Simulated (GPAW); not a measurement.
# Pt: relaxation of cell and atoms with PBEsol

Crystal: Pt.

```
Pt
1.0
     2.76067    0.00000    0.00000
    -1.38033    2.39081    0.00000
     0.00000    0.00000    4.79213
Pt
2
Cartesian
  0.0000 1.5939 1.1980
  1.3803 0.7969 3.5941
```

This isn't the form of Pt at room conditions, which is fcc.

```
Program             : GPAW 26.7.0
Task                : relaxation of cell and atoms
Functional          : PBEsol
Potentials or basis : PAW data sets generated in the run's folder for this functional
Cutoff              : 600 eV
Basis               : pw
k mesh              : 8 × 8 × 4
Occupations         : fermi-dirac, width 0.05 eV
Spin                : no spin polarisation
Target pressure     : 5 GPa
Maxiter             : 150
Optimizer           : BFGS
Fmax                : 0.02 eV/Å
Max steps           : 60
Target pressure     : 5 GPa
Convergence         : density=1e-05 forces=0.0001
```

* Relaxed volume: 14.87 Å³/atom
* Relaxed cell: a = 2.727 Å, b = 2.727 Å, c = 4.617 Å, α = 90.00°, β = 90.00°, γ = 120.00°
* Space group after relaxing (to 0.05 Å): P6_3/mmc (No. 194)
* Energy change on relaxing (the enthalpy is what falls): -23.0 meV/atom
* Ionic steps: 6
* Pressure after relaxing: 4.9 GPa
* Band gap on the k mesh: none (metal or under the smearing width)

Step by step:
| step | energy change (eV) | largest force (eV/Å) | pressure (GPa) | volume (Å³) |
| --- | --- | --- | --- | --- |
| 1 | 0.0000 | 0.0000 | -10.55 | 31.63 |
| 2 | -0.0447 | 0.0000 | -2.69 | 30.61 |
| 3 | -0.0388 | 0.0000 | 6.12 | 29.66 |
| 4 | -0.0423 | 0.0000 | 5.41 | 29.72 |
| 5 | -0.0469 | 0.0000 | 4.57 | 29.78 |
| 6 | -0.0460 | 0.0000 | 4.87 | 29.74 |

Final structure:
```cif
data_structure
_symmetry_space_group_name_H-M 'P 1'
_symmetry_Int_Tables_number 1
_cell_length_a 2.7274
_cell_length_b 2.7274
_cell_length_c 4.6173
_cell_angle_alpha 90.000
_cell_angle_beta 90.000
_cell_angle_gamma 120.000
_cell_volume 29.74
loop_
_atom_site_label
_atom_site_type_symbol
_atom_site_fract_x
_atom_site_fract_y
_atom_site_fract_z
_atom_site_occupancy
Pt1 Pt 0.33333 0.66667 0.25000 1
Pt2 Pt 0.66667 0.33333 0.75000 1
```

Levels at points of the mesh, in eV from the Fermi level:
```
           k point  band 13  band 14  band 15  band 16  band 17  band 18  band 19  band 20
(0.00, 0.00, 0.00)    -3.24    -2.14    -2.14    -0.80    -0.24    -0.24     5.50    15.26
(0.00, 0.00, 0.50)    -3.72    -3.72    -0.88    -0.88    -0.88    -0.88    12.96    12.96
(0.50, 0.50, 0.00)    -2.95     0.12     0.25     0.51     2.37     3.92     7.74     9.36
(0.50, 0.50, 0.50)    -0.98    -0.98     0.40     0.40     1.71     1.71     6.91     6.91
```

It took 40 s on 1 thread of AMD EPYC 9R45 96-Core Processor (Zen 5) (shared host), peak memory 0.25 GiB.

Caveat: the real-space grid changes only in steps as the cell moves. Spin-orbit coupling is left out, which matters for the levels of Pt.
